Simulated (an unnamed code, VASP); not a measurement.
**One calculation of YN, two programs**

```xyz
4
Lattice="4.0399 0.0000 0.0000 -2.0199 3.4986 0.0000 0.0000 0.0000 4.9298" Properties=species:S:1:pos:R:3 pbc="T T T"
Y     0.0000    2.3324    3.6974
Y     2.0199    1.1662    1.2325
N     0.0000    2.3324    1.2325
N     2.0199    1.1662    3.6974
```

The cell comes from a database or a generator and needn't be the stable form of this composition.

Alike in both runs: task single point; functional PBE; dispersion D4; k mesh 4 × 4 × 3; no spin polarisation.

|  | VASP | unnamed code |
| --- | --- | --- |
| version | VASP 6.6.1 | unnamed code |
| potentials or method | VASP PAW PBE potentials, release 64 (Y_sv, N) | plane waves, PAW |
| plane-wave cutoff (eV) | 520 | 420 |
| occupations | gaussian, width 0.01 eV | fixed |
| valence electrons in the cell | 32 | 32 |

VASP gave:

| Item | Value |
| --- | --- |
| gap on the k mesh at the Fermi level (eV) | 1.10 |
| dispersion energy (meV/atom) | -252.3 |

**Question.** Estimate the unnamed code's values.

**Answer.** gap on the k mesh at the Fermi level (eV): 1.11; dispersion energy (meV/atom): -252.4.

The unnamed code warned: «structure_snapped_to_symmetry».

Caveats: the k mesh is coarse (spacing up to 0.45 Å⁻¹), so the values aren't converged; an odd mesh through Γ misses points on the zone boundary, where band edges often lie. As with any semilocal functional, this PBE gap is likely too small.
